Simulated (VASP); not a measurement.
# CaF2 (Fm-3m) in VASP: single point with PBEsol

Aim: the single point of CaF2 with PBEsol.

Program: VASP 6.6.1. These are calculated values, not measurements. Logs are shortened: lines on timing, memory, paths and dates and some standing lists are left out, and cuts for length are marked.

## (1) The crystal as given

It takes space group Fm-3m (No. 225, cubic). Conventional cell: a = 5.339 Å, b = 5.339 Å, c = 5.339 Å, α = 90.00°, β = 90.00°, γ = 90.00°. Ca (site symmetry m-3m) is surrounded by 8 F at 2.31 Å. Around F (site symmetry -43m) lie 4 Ca at 2.31 Å.

The cell comes from a database or a generator and needn't be the stable form of this composition.

## (2) Single point, PBEsol

INCAR reads:

```
SYSTEM = CaF2
  ALGO = Normal
  EDIFF = 1E-7
  ENCUT = 520
  GGA = PS
  ISIF = 2
  ISMEAR = -1
  LASPH = .True.
  LCHARG = .False.
  LREAL = .False.
  LWAVE = .False.
  NBANDS = 19
  NELM = 100
  PREC = Accurate
  SIGMA = 0.01
```

KPOINTS reads:

```
k-points
0
Gamma
  9 9 9
  0 0 0
```

POSCAR reads:

```
CaF2
1.0
    0.0000000000      2.6694990817      2.6694990817
    2.6694990817      0.0000000000      2.6694990817
    2.6694990817      2.6694990817      0.0000000000
Ca F
1 2
Direct
    0.0000000000      0.0000000000      0.0000000000
    0.7500000005      0.7500000005      0.7500000005
    0.2500000002      0.2500000002      0.2500000002
```

Potentials or basis: VASP PAW PBE potentials, release 64 (Ca_sv, F).

The run is started by

```console
cat potpaw_PBE.64/Ca_sv/POTCAR potpaw_PBE.64/F/POTCAR > POTCAR
mpirun -np 1 vasp_std > vasp.out
```

OUTCAR:

```text
SYSTEM = CaF2
   EDIFF = 1E-7
   ENCUT = 520
   GGA = PS
   ISIF = 2
   ISMEAR = -1
   LASPH = .True.
   LREAL = .False.
   NELM = 100
   PREC = Accurate

 ion  position               nearest neighbor table
   1  0.000  0.000  0.000-   2 2.31   3 2.31   3 2.31   3 2.31   2 2.31   2 2.31   2 2.31   3 2.31

   2  0.750  0.750  0.750-   1 2.31   1 2.31   1 2.31   1 2.31
   3  0.250  0.250  0.250-   1 2.31   1 2.31   1 2.31   1 2.31

  LATTYP: Found a face centered cubic cell.
 ALAT       =     5.3389981634

  Lattice vectors:

 A1 = (   0.0000000000,   2.6694990817,   2.6694990817)
 A2 = (   2.6694990817,   0.0000000000,   2.6694990817)
 A3 = (   2.6694990817,   2.6694990817,   0.0000000000)

Analysis of symmetry for initial positions (statically):
=====================================================================
 Subroutine PRICEL returns:
 Original cell was already a primitive cell.

 Routine SETGRP: Setting up the symmetry group for a
 face centered cubic supercell.

 Subroutine GETGRP returns: Found 48 space group operations
 (whereof 48 operations were pure point group operations)
 out of a pool of 48 trial point group operations.

The static configuration has the point symmetry O_h .

Analysis of symmetry for dynamics (positions and initial velocities):
=====================================================================
 Subroutine PRICEL returns:
 Original cell was already a primitive cell.

 Routine SETGRP: Setting up the symmetry group for a
 face centered cubic supercell.

 Subroutine GETGRP returns: Found 48 space group operations
 (whereof 48 operations were pure point group operations)
 out of a pool of 48 trial point group operations.

The dynamic configuration has the point symmetry O_h .

 Subroutine INISYM returns: Found 48 space group operations
 (whereof 48 operations are pure point group operations),
 and found     1 'primitive' translations

----------------------------------------------------------------------------------------

                                     Primitive cell

  volume of cell :      38.0469

  direct lattice vectors                    reciprocal lattice vectors
     0.000000000  2.669499082  2.669499082    -0.187301057  0.187301057  0.187301057
     2.669499082  0.000000000  2.669499082     0.187301057 -0.187301057  0.187301057
     2.669499082  2.669499082  0.000000000     0.187301057  0.187301057 -0.187301057

  length of vectors
     3.775241806  3.775241806  3.775241806     0.324414947  0.324414947  0.324414947

  position of ions in fractional coordinates (direct lattice)
     0.000000000  0.000000000  0.000000000
     0.750000001  0.750000001  0.750000001
     0.250000000  0.250000000  0.250000000

  ion indices of the primitive-cell ions
   primitive index   ion index
                 1           1
                 2           2
                 3           3

----------------------------------------------------------------------------------------

 KPOINTS: k-points

Automatic generation of k-mesh.
 Grid dimensions read from file:
 generate k-points for:    9    9    9

 Generating k-lattice:

  Cartesian coordinates                     Fractional coordinates (reciprocal lattice)
    -0.020811229  0.020811229  0.020811229     0.111111111  0.000000000  0.000000000
     0.020811229 -0.020811229  0.020811229     0.000000000  0.111111111  0.000000000
     0.020811229  0.020811229 -0.020811229     0.000000000  0.000000000  0.111111111

  Length of vectors
     0.036046105  0.036046105  0.036046105

  Shift w.r.t. Gamma in fractional coordinates (k-lattice)
     0.000000000  0.000000000  0.000000000

 Subroutine IBZKPT returns following result:
 ===========================================

 Found     35 irreducible k-points:

 Following reciprocal coordinates:
            Coordinates               Weight
  0.000000  0.000000  0.000000      1.000000
  0.111111  0.000000  0.000000      8.000000
  0.222222  0.000000  0.000000      8.000000
  0.333333  0.000000  0.000000      8.000000
  0.444444  0.000000  0.000000      8.000000
  0.111111  0.111111  0.000000      6.000000
[... 16 lines left out ...]
 -0.333333  0.333333  0.000000     12.000000
  0.444444  0.444444  0.000000      6.000000
 [... further k-points ...]
   k-points           NKPTS =     35   k-points in BZ     NKDIM =     35   number of bands    NBANDS=     19
   number of dos      NEDOS =    301   number of ions     NIONS =      3
   total plane-waves  NPLWV =  21952
   dimension x,y,z NGX =    28 NGY =   28 NGZ =   28
   dimension x,y,z NGXF=    56 NGYF=   56 NGZF=   56
   ions per type =               1   2
   NGX,Y,Z   is equivalent  to a cutoff of  12.33, 12.33, 12.33 a.u.
   NGXF,Y,Z  is equivalent  to a cutoff of  24.66, 24.66, 24.66 a.u.
 SYSTEM =  CaF2
   PREC   = accura    normal or accurate (medium, high low for compatibility)
   ISTART =      0    job   : 0-new  1-cont  2-samecut
   ICHARG =      2    charge: 1-file 2-atom 10-const
   ISPIN  =      1    spin polarized calculation?
   LNONCOLLINEAR =      F non collinear calculations
   LSORBIT =      F    spin-orbit coupling
   LASPH  =      T    aspherical Exc in radial PAW
   ENCUT  =  520.0 eV  38.22 Ry    6.18 a.u.   7.02  7.02  7.02*2*pi/ulx,y,z
   NELM   =    100;   NELMIN=  2; NELMDL= -5     # of ELM steps
   EDIFF  = 0.1E-06   stopping-criterion for ELM
   LREAL  =      F    real-space projection
   EDIFFG = 0.1E-05   stopping-criterion for IOM
   NSW    =      0    number of steps for IOM
   IBRION =     -1    ionic relax: 0-MD 1-quasi-New 2-CG
   NFREE  =      0    steps in history (QN), initial steepest desc. (CG)
   ISIF   =      2    stress and relaxation
   ISYM   =      2    0-nonsym 1-usesym 2-fastsym
   POTIM  = 0.5000    time-step for ionic-motion
   TEBEG  =    0.0;   TEEND  =   0.0 temperature during run
   PSTRESS=    0.0 pullay stress
   NELECT =      24.0000    total number of electrons
   NUPDOWN=      -1.0000    fix difference up-down
   EMIN   =  10.00;   EMAX   =-10.00  energy-range for DOS
   EFERMI =   0.00;   METHOD = LEGACY
   ISMEAR =    -1;   SIGMA  =   0.01  broadening in eV -4-tet -1-fermi 0-gaus
   EFERMI_NEDOS =   21; number of points for ismear=-14 and -15
   IALGO  =     38    algorithm
   IMIX   =      4    mixing-type and parameters
     AMIX     =   0.40;   BMIX     =  1.00
     AMIX_MAG =   1.60;   BMIX_MAG =  1.00
  volume/ion in A,a.u.               =      12.68        85.58
  Fermi-wavevector in a.u.,A,eV,Ry     =   1.404016  2.653206 26.820643  1.971262
  Thomas-Fermi vector in A             =   2.526620
   LORBIT       =      0    0 simple, 1 ext, 2 COOP (PROOUT), +10 PAW based schemes
   GGA     = PS    functional components
   LHFCALC =     F    Hartree Fock is set to
   AEXX    =    0.0000 exact exchange contribution
   IVDW    =     0    specifies the selected vdW correction
   LEPSILON=     F    determine dielectric tensor
   LRPA    =     F    only Hartree local field effects (RPA)
 non-spin polarized calculation
  energy-cutoff  :      520.00
  volume of cell :       38.05
 maximum number of plane-waves:      1037
   NGX = 13   NGY = 13   NGZ = 13

 number of electron      24.0000009 magnetization

 Free energy of the ion-electron system (eV)
  ---------------------------------------------------
  ext. energy  EPLUGINS =         0.00000000
  ---------------------------------------------------
  free energy    TOTEN  =       -17.86854488 eV

  energy without entropy =      -17.86854488  energy(sigma->0) =      -17.86854488

 E-fermi :  -0.4749     XC(G=0): -10.2558

 val. band max:       -0.7242821418   @ k =  -0.4444   0.4444   0.0000
 cond. band min:       6.7879111204   @ k =   0.0000   0.0000   0.0000
 fundamental gap:      7.5121932622
 Fermi energy:        -0.4748619806

 k-point     1 :       0.0000    0.0000    0.0000
  band No.  band energies     occupation
      1     -36.1989      2.00000
      2     -20.6999      2.00000
      3     -19.7991      2.00000
      4     -17.2213      2.00000
      5     -17.2213      2.00000
      6     -17.2213      2.00000
[... 11 lines left out ...]
     18      11.0673      0.00000
     19      16.6115      0.00000

 k-point     2 :       0.1111    0.0000    0.0000
  band No.  band energies     occupation
      1     -36.1929      2.00000
      2     -20.7391      2.00000
      3     -19.8381      2.00000
      4     -17.2283      2.00000
      5     -17.2283      2.00000
      6     -17.1586      2.00000
[... 11 lines left out ...]
     18      11.0273      0.00000
     19      16.0341      0.00000

 k-point     3 :       0.2222    0.0000    0.0000
  band No.  band energies     occupation
      1     -36.1778      2.00000
      2     -20.8145      2.00000
      3     -19.9605      2.00000
      4     -17.2458      2.00000
      5     -17.2458      2.00000
      6     -16.9917      2.00000
[... 11 lines left out ...]
     18      10.9280      0.00000
     19      14.9231      0.00000

 k-point     4 :       0.3333    0.0000    0.0000
  band No.  band energies     occupation
      1     -36.1605      2.00000
      2     -20.8613      2.00000
      3     -20.1407      2.00000
      4     -17.2654      2.00000
      5     -17.2654      2.00000
      6     -16.7931      2.00000
[... 11 lines left out ...]
     18      10.8166      0.00000
     19      14.0069      0.00000

 k-point     5 :       0.4444    0.0000    0.0000
  band No.  band energies     occupation
      1     -36.1491      2.00000
      2     -20.8634      2.00000
      3     -20.2867      2.00000
      4     -17.2782      2.00000
      5     -17.2782      2.00000
      6     -16.6603      2.00000
[... 11 lines left out ...]
     18      10.7452      0.00000
     19      13.6911      0.00000

 k-point     6 :       0.1111    0.1111    0.0000
  band No.  band energies     occupation
      1     -36.1910      2.00000
      2     -20.7545      2.00000
      3     -19.8458      2.00000
      4     -17.2387      2.00000
      5     -17.2387      2.00000
      6     -17.1238      2.00000
[... 11 lines left out ...]
     18      10.9993      0.00000
     19      16.3397      0.00000

 k-point     7 :       0.2222    0.1111    0.0000
  band No.  band energies     occupation
      1     -36.1789      2.00000
      2     -20.8210      2.00000
      3     -19.9338      2.00000
      4     -17.2588      2.00000
      5     -17.2396      2.00000
      6     -17.0016      2.00000
[... 11 lines left out ...]
     18      10.9437      0.00000
     19      15.5194      0.00000

 k-point     8 :       0.3333    0.1111    0.0000
  band No.  band energies     occupation
      1     -36.1623      2.00000
      2     -20.8689      2.00000
      3     -20.1070      2.00000
      4     -17.2791      2.00000
      5     -17.2221      2.00000
      6     -16.8436      2.00000
[... 256 lines left out ...]
 k-point    20 :       0.3333    0.3333    0.0000
  band No.  band energies     occupation
      1     -36.1478      2.00000
      2     -21.0118      2.00000
      3     -20.0813      2.00000
      4     -17.3317      2.00000
      5     -17.3317      2.00000
      6     -16.6184      2.00000
[... 11 lines left out ...]
     18      10.7029      0.00000
     19      16.3676      0.00000

 k-point    21 :       0.4444    0.3333    0.0000
  band No.  band energies     occupation
      1     -36.1382      2.00000
      2     -21.0229      2.00000
      3     -20.1965      2.00000
      4     -17.3460      2.00000
      5     -17.2902      2.00000
      6     -16.5506      2.00000
[... 11 lines left out ...]
     18      11.7676      0.00000
     19      15.7181      0.00000

 k-point    22 :      -0.4444    0.3333    0.0000
  band No.  band energies     occupation
      1     -36.1331      2.00000
      2     -20.9278      2.00000
      3     -20.4015      2.00000
      4     -17.3417      2.00000
      5     -17.1476      2.00000
      6     -16.6019      2.00000
[... 11 lines left out ...]
     18      13.1509      0.00000
     19      14.7465      0.00000

 k-point    23 :      -0.3333    0.3333    0.0000
  band No.  band energies     occupation
      1     -36.1348      2.00000
      2     -20.7349      2.00000
      3     -20.6150      2.00000
      4     -17.3207      2.00000
      5     -16.9842      2.00000
      6     -16.7600      2.00000
[... 11 lines left out ...]
     18      13.0630      0.00000
     19      15.1426      0.00000

 k-point    24 :       0.4444    0.4444    0.0000
  band No.  band energies     occupation
      1     -36.1327      2.00000
      2     -21.0890      2.00000
      3     -20.1592      2.00000
      4     -17.3637      2.00000
      5     -17.3637      2.00000
      6     -16.4471      2.00000
[... 11 lines left out ...]
     18      12.4398      0.00000
     19      15.4245      0.00000

 [... further k-points ...]

------------------------ aborting loop because EDIFF is reached ----------------------------------------

  FORCE on cell =-STRESS in cart. coord.  units (eV):
  Direction    XX          YY          ZZ          XY          YZ          ZX
  --------------------------------------------------------------------------------------
  -------------------------------------------------------------------------------------
  Total        1.1350033      1.1350033      1.1350033     -0.0000000      0.0000000      0.0000000
  in kB       47.7956528     47.7956528     47.7956528     -0.0000000      0.0000000      0.0000000
  external PRESSURE =      47.7956528 kB  Pullay stress =       0.0000000 kB

 VOLUME and BASIS-vectors are now :
 -----------------------------------------------------------------------------
  energy-cutoff  :      520.00
  volume of cell :       38.05
      direct lattice vectors                 reciprocal lattice vectors
     0.000000000  2.669499082  2.669499082    -0.187301057  0.187301057  0.187301057
     2.669499082  0.000000000  2.669499082     0.187301057 -0.187301057  0.187301057
     2.669499082  2.669499082  0.000000000     0.187301057  0.187301057 -0.187301057

 POSITION                                       TOTAL-FORCE (eV/Angst)
 -----------------------------------------------------------------------------------
      0.00000      0.00000      0.00000        -0.000000      0.000000     -0.000000
      4.00425      4.00425      4.00425         0.000000     -0.000000     -0.000000
      1.33475      1.33475      1.33475        -0.000000     -0.000000      0.000000
 -----------------------------------------------------------------------------------
    total drift:                               -0.000007     -0.000007     -0.000007

  FREE ENERGIE OF THE ION-ELECTRON SYSTEM (eV)
  ---------------------------------------------------
  free  energy   TOTEN  =       -17.8685448803 eV

  energy  without entropy=      -17.8685448803  energy(sigma->0) =      -17.86854488
```

Run time: 12 s. Hardware: 1 thread of Intel Xeon 6975P-C (Granite Rapids), shared host; peak memory 0.16 GiB.

Results:

```
Free energy            : -17.8685 eV
Pressure               : 4.8 GPa
Band gap on the k mesh : 7.51 eV, indirect (least direct gap 7.76 eV)
```

Caveat: the PAW data sets were made with another functional, which shifts forces and pressure a little; an odd mesh through Γ misses points on the zone boundary, where band edges often lie.
